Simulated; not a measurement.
# C3H6O2: up Jacob's ladder to CCSD(T)

Aim: compute C3H6O2 with functionals from several rungs and with coupled cluster. The yardstick is the atomisation energy at the CCSD(T) limit.

Method: functionals in def2-TZVPP, the program's frozen cores in correlated methods; program: unnamed code, Gaussian basis.

The runs, in order: LDA (SPW92), PBE-D4, revPBE-D4, BLYP-D4, r2SCAN-D4, B97M-V, PBE0-D4, B3LYP-D4, r2SCANh-D4, r2SCAN0-D4, HSE06-D4, BHLYP-D4, CAM-B3LYP-D4, LC-ωPBE, ωB97X-V, ωB97M-V, B2PLYP, PBE-QIDH; CCSD(T)/def2-SVP; CCSD(T)/def2-TZVPP; MP2/def2-QZVPP; extrapolation to the limit; RPA on PBE.

## (1) The geometry

All runs share one geometry, relaxed beforehand with PBE0-D4 in a triple-zeta def2 set.

SMILES `CCC(=O)O`, 11 atoms, charge 0, spin multiplicity 1.

Atoms are counted from 1 here; the program's logs count them from 0.

Bond lengths: C1–C2 1.514 Å, C1–H6 1.091 Å, C1–H7 1.091 Å, C1–H8 1.091 Å, C2–C3 1.501 Å, C2–H9 1.095 Å, C2–H10 1.095 Å, C3–O4 1.201 Å, C3–O5 1.346 Å, O5–H11 0.967 Å. Angles: C2–C1–H6 111.0°, C2–C1–H7 111.0°, C2–C1–H8 110.5°, H6–C1–H7 107.4°, H6–C1–H8 108.4°, H7–C1–H8 108.4°, C1–C2–C3 113.0°, C1–C2–H9 111.8°, C1–C2–H10 111.8°, C3–C2–H9 107.3°, C3–C2–H10 107.3°, H9–C2–H10 105.3°, C2–C3–O4 126.0°, C2–C3–O5 111.6°, O4–C3–O5 122.4°, C3–O5–H11 106.5°.

## (2) LDA

This LDA is Slater exchange with PW92 correlation.

Input file in.yaml:

```yaml
crystal:
  periodic: [false, false, false]
  atoms:
    - {symbol: C, position_ang: [-0.777757, 1.122819, 0.548302]}
    - {symbol: C, position_ang: [0.347167, 0.112435, 0.479062]}
    - {symbol: C, position_ang: [0.240841, -0.804560, -0.704414]}
    - {symbol: O, position_ang: [-0.621543, -0.782206, -1.539348]}
    - {symbol: O, position_ang: [1.252829, -1.691841, -0.736429]}
    - {symbol: H, position_ang: [-1.746567, 0.626146, 0.615257]}
    - {symbol: H, position_ang: [-0.795171, 1.751000, -0.343224]}
    - {symbol: H, position_ang: [-0.659158, 1.766497, 1.421503]}
    - {symbol: H, position_ang: [1.326798, 0.598260, 0.426397]}
    - {symbol: H, position_ang: [0.384759, -0.515874, 1.374745]}
    - {symbol: H, position_ang: [1.113102, -2.239778, -1.521250]}
basis:
  gaussian: {orbitals: def2-TZVPP}
hamiltonian: {xc: lda}
output: {orbitals: {seedname: orbitals}}
```

On the command line:

```
dft run in.yaml --threads 4 --pin off --events-out ev --progress --plain --max-ram 10444MiB
```

Further steps of the session: PBE-D4 (GGA); revPBE-D4 (GGA); BLYP-D4 (GGA); r2SCAN-D4 (meta-GGA); B97M-V (meta-GGA); B3LYP-D4 (hybrid); r2SCANh-D4 (hybrid); r2SCAN0-D4 (hybrid); HSE06-D4 (hybrid); BHLYP-D4 (hybrid); CAM-B3LYP-D4 (range-separated); LC-ωPBE (range-separated); ωB97X-V (range-separated); ωB97M-V (range-separated); B2PLYP (double hybrid); PBE-QIDH (double hybrid); CCSD(T) in def2-SVP; CCSD(T) in def2-TZVPP; MP2 in def2-QZVPP; RPA on PBE orbitals.

**Question.** What will the summary of the whole plan be? Wanted: atomisation energy, CCSD(T)/CBS; farthest beyond LDA; mean size of error, GGA; mean size of error, meta-GGA; mean size of error, hybrid; mean size of error, range-separated; mean size of error, double hybrid; gap, smallest and largest; T1 diagnostic.

As calculated:

```
                               quantity                                                                                  value
        atomisation energy, CCSD(T)/CBS                                                                        1097.0 kcal/mol
functionals within 5.5 kcal/mol (0.5 %)  revPBE-D4, BLYP-D4, B97M-V, B3LYP-D4, r2SCANh-D4, LC-ωPBE, ωB97X-V, ωB97M-V, PBE-QIDH
                    farthest beyond LDA                                                              BHLYP-D4 (-40.9 kcal/mol)
                mean size of error, GGA                                                                          13.2 kcal/mol
           mean size of error, meta-GGA                                                                           3.5 kcal/mol
             mean size of error, hybrid                                                                          12.4 kcal/mol
    mean size of error, range-separated                                                                           3.7 kcal/mol
      mean size of error, double hybrid                                                                           6.9 kcal/mol
              gap, smallest and largest                                              5.50 eV (LDA (SPW92)), 13.69 eV (LC-ωPBE)
                          T1 diagnostic                                                                                 0.0136
triples share of the correlation energy                                                                                  3.9 %
```

**Reading.** LDA overbinds by 177.1 kcal/mol (16 %). PBE-D4 is off by +33.6 kcal/mol. Double hybrids carry the basis error of their MP2 part in triple zeta, and no dispersion term here, so their miss is partly the set-up's. The rungs meta-GGA, range-separated miss on average by less than the doubt on the reference (5.5 kcal/mol), so they tie. The reference freezes the cores and leaves out relativity and excitations past (T), so misses under about 5.5 kcal/mol can't be ranked. Hartree-Fock recovers 72 % of the binding; the rest is correlation. CCSD(T) in def2-SVP is off by -46.9 kcal/mol, more than most functionals: a good method in a small basis is no reference. The gap grows from 5.5 to 13.7 eV across the functionals, mostly with the share of exact exchange. Against the measured enthalpy of formation, CCSD(T)/CBS is off by +2.5 kcal/mol and PBE-D4 by -31.1 kcal/mol. Left out at every level are anharmonicity, which would lower the calculated values a little, and the spin-orbit lowering of the C, O atoms, which would raise them a little; core-valence correlation, missing in the reference, would lower it.

**Sources of the measured values.**

From CRC Handbook of Chemistry and Physics, for the gas of C3H6O2 at 298.15 K: enthalpy of formation -455.7 kJ/mol.

Time and hardware: 23 of the runs behind this (inputs of 11 atoms) needed 1.1 s to 2.1 min of wall time each (median 3.5 s), on 4 threads of Arm Neoverse V1. For example: BLYP-D4/def2-TZVPP single point, 1.6 s; PBE-D4/def2-TZVPP single point, 2 s; B3LYP-D4/def2-TZVPP single point, 3.2 s; r2SCAN-D4/def2-TZVPP single point, 3.7 s; wB97M-V/def2-TZVPP single point, 8.5 s; CCSD(T)/def2-TZVPP single point, 2.1 min. Each time covers all that its run computed. The hosts were shared with other jobs. The program was a development build.
